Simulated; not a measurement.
**Cs2H4Pt, one structure, two calculations**

Cell: a Materials Project structure (computed, not necessarily an observed phase), atoms as given.

```cif
data_Cs2H4Pt
_symmetry_space_group_name_H-M 'P4_2/mnm'
_symmetry_Int_Tables_number 136
_cell_length_a 6.1908
_cell_length_b 6.1908
_cell_length_c 8.8520
_cell_angle_alpha 90.000
_cell_angle_beta 90.000
_cell_angle_gamma 90.000
loop_
_atom_site_label
_atom_site_type_symbol
_atom_site_symmetry_multiplicity
_atom_site_Wyckoff_symbol
_atom_site_fract_x
_atom_site_fract_y
_atom_site_fract_z
Cs Cs 4 d 0.0000 0.5000 0.2500
H5 H 4 e 0.5000 0.5000 0.3135
H9 H 4 f 0.3114 0.6886 0.5000
Pt Pt 2 a 0.5000 0.5000 0.5000
```

One atom of each set is listed.

First run. The numbers come from a DFT calculation (PBE, plane waves and PAW, scalar-relativistic, 420 eV cutoff, Γ-centred 5×5×4 k-points, Fermi–Dirac smearing 0.05 eV).

| site | V_zz (10²¹ V/m²) | η |
| --- | --- | --- |
| Cs | 3.07 | 0.00 |
| H5 | 1.23 | 0.03 |
| H9 | 1.23 | 0.04 |
| Pt | 66.9 | 0.03 |

Second run. The same atoms and settings, except that the gradients are read without the response of the frozen cores to their surroundings (frozen_core: stored), which the first run includes.

Task: What does the second run give?

Result: 

```json
{"site": "Cs", "V_zz": "2.98", "η": "0.00", "change of V_zz": "-0.09"}
{"site": "H5", "V_zz": "1.23", "η": "0.03", "change of V_zz": "0.00"}
{"site": "H9", "V_zz": "1.23", "η": "0.03", "change of V_zz": "0.00"}
{"site": "Pt", "V_zz": "74.0", "η": "0.02", "change of V_zz": "+7.14"}
```

The largest change of V_zz is on Pt, from 66.9 to 74.0. In per cent, |V_zz| changes by -3 on Cs, 0 on H, +11 on Pt (all sites that start above 0.5).

Spin–orbit coupling is left out, which by the program's warning shifts gradients at and beside heavy atoms such as Pt by some per cent, and by up to a factor of two.

Cost: of two timed runs behind this (inputs of 14 atoms), the shorter took 14 s of wall time and the longer 15 s, on one thread of Intel Xeon 6975P-C (Granite Rapids). Launch command: `dft run input.yaml --threads 1 --pin off --max-ram 2560MiB --backend cpu --events-out ev --progress --plain --runs-dir out`. The hosts were shared, and the program was a development build.
